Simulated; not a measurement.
**GdPt2Si2**

Computed with an electronic-structure code (plane waves, PAW, 420 eV cutoff): PBE+U (U_eff = 6 eV on Gd 4f), scalar-relativistic, collinear spin, 6×6×2 k-mesh, Gaussian smearing of 0.05 eV; PAW files: the program's generated set soft_2.

```
CELL_PARAMETERS angstrom
4.24703 0.00000 0.00000
0.00000 4.24703 0.00000
0.00000 0.00000 9.78916
ATOMIC_POSITIONS crystal
Gd 0.00000 0.50000 0.74604
Gd 0.50000 0.00000 0.25396
Si 0.00000 0.00000 0.50000
Si 0.50000 0.50000 0.50000
Si 0.00000 0.50000 0.13139
Si 0.50000 0.00000 0.86861
Pt 0.00000 0.00000 0.00000
Pt 0.50000 0.50000 0.00000
Pt 0.00000 0.50000 0.37772
Pt 0.50000 0.00000 0.62228
```

The chain of runs began from a cell as deposited in COD, expanded in volume.

Magnetic state: ferromagnetic, site spin moments Gd 7.12 μB.

Cell and atoms are those of this level's equilibrium.

The cell has space group P4/nmm (read at 0.01 Å). In it the stress is 0.01, 0.01, -0.02, 0.00, 0.00, 0.00 GPa and the largest force component 0.002 eV/Å. Each change below starts from this cell, without further relaxation. Stress is in GPa, positive in compression, in the order xx, yy, zz, yz, xz, xy; energies are counted from the cell above and are free energies with the smearing's entropy, which match forces and stress in a metal.

One atom was moved along a Cartesian axis, and these forces appeared. Which atom, and about how far?
```
atom  Fx (eV/Å)      Fy      Fz
 Gd1      0.000   0.014   0.004
 Gd2      0.000   0.154  -0.015
 Si3      0.000   0.655   0.079
 Si4      0.000  -0.040  -0.002
 Si5      0.000   0.034  -0.001
 Si6      0.000   0.001  -0.002
 Pt7      0.000   0.006  -0.003
 Pt8      0.000   0.000   0.000
 Pt9      0.000  -0.921  -0.066
Pt10      0.000   0.098   0.005
```

Atom 9 (Pt) is moved by 0.08 Å along y; the energy changes by 36.7 meV per cell.

A single strain component, atoms carried along, gave the stress -1.66, -4.84, -2.17, 0.00, 0.00, 0.00. Which component, and about how large?

An engineering strain of 2 % in yy; the energy changes by 54.4 meV per cell.

All atoms and the cell are disturbed at random:
```xyz
10
Lattice="4.2450 -0.0205 0.0392 -0.0205 4.2713 -0.0161 0.0903 -0.0371 9.8846" Properties=species:S:1:pos:R:3 pbc="T T T"
Gd    0.0797    2.1218    7.2767
Gd    2.1365    0.0143    2.5301
Si   -0.0107    0.0521    5.0188
Si    2.2704    2.1007    4.9272
Si    0.0234    2.1380    1.3137
Si    2.1499   -0.0573    8.7062
Pt   -0.0412   -0.0647   -0.0209
Pt    2.1053    2.0778    0.0297
Pt    0.0516    2.1163    3.6811
Pt    2.1576   -0.0204    6.1334
```
Give the energy change, the stress and the forces.

324.1 meV per cell; stress 0.98, -2.17, -1.96, 0.11, -2.60, 0.19 GPa.
```tsv
atom	Fx (eV/Å)	Fy	Fz
Gd1	-0.054	0.058	0.542
Gd2	-0.010	-0.222	0.056
Si3	0.760	-0.511	-0.896
Si4	-0.992	0.224	0.046
Si5	-0.262	-0.218	-0.402
Si6	0.317	-0.169	-1.181
Pt7	-0.198	0.305	0.288
Pt8	0.272	0.268	0.114
Pt9	0.699	0.425	0.623
Pt10	-0.533	-0.159	0.808
```

No spin–orbit coupling, a notable omission for heavy elements. The run wasn't fully tested for a lower electronic state. Site moments are of spin, integrated over atomic spheres.

Timing: 4 timed runs behind this (inputs of 10 atoms) took 61 s to 1.7 min of wall time each, on 4 threads of AMD EPYC 7R43 (Zen 3). Launch command: `dft run input.yaml --threads 4 --pin off --max-ram 8192MiB --backend cpu --events-out ev --progress --plain --runs-dir out`. The hosts were shared, so the times are rough. The program was a development build.
